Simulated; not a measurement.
ScCl, one cell by several methods

```
Sc Cl
1.0
     1.75387    1.01259    8.90333
    -1.75387    1.01259    8.90333
     0.00000   -2.02519    8.90333
Sc Cl
2 2
Direct
  0.21370 0.21370 0.21370
  0.78630 0.78630 0.78630
  0.39140 0.39140 0.39140
  0.60860 0.60860 0.60860
```

Atom numbers follow the list: Sc1, Sc2, Cl3, Cl4.

The cell is COD entry 4343683, as deposited and not checked against the literature; nothing was relaxed. The listed cell was then made from it by scaling, straining or moving an atom.

Levels of theory: DFT, PBEsol, PAW with the program's default frozen-core files, scalar-relativistic; DFT, PBEsol, all-electron PAW with datasets made for the crystal, scalar-relativistic; DFT, PBEsol, all-electron LAPW, scalar-relativistic.

For PAW: a Γ-centred 10×10×10 k mesh, Fermi–Dirac smearing of 0.02 eV, cutoff 420 eV, no spin polarisation; the PAW files were made with PBE, and the program remakes their frozen cores for this functional. The crystal-made all-electron datasets (AE datasets) take a cutoff of 220 eV at this cell. LAPW targets a basis error of 1 meV/atom. The runs share mesh, smearing and spin set-up. Plane-wave (PAW) pressures include the program's estimate of the Pulay term.

Stress and pressure are positive in compression.

The change that made this cell: equal xx and yy strain of +1 %.

| quantity | PAW | AE datasets | LAPW |
| --- | --- | --- | --- |
| pressure (GPa) | -2.62 | -2.61 | -2.61 |
| stress xx (GPa) | -2.71 | -2.70 | -2.70 |
| stress zz (GPa) | -2.45 | -2.44 | -2.44 |
| force on Sc1, z (eV/Å) | 0.499 | 0.498 | 0.498 |
| force on Cl3, z (eV/Å) | 0.522 | 0.520 | 0.521 |

PAW's pressure differs from the LAPW value by about 0.01 GPa or less.

Run times: 3 timed runs behind this (inputs of 4 atoms) took 15 to 92 s of wall time each, on one thread of Arm Neoverse V2. Launch command: `dft run input.yaml --threads 1 --pin off --max-ram 4096MiB --backend cpu --events-out ev --progress --plain --runs-dir out`. The hosts were shared, so the times are rough. The program was a development build.
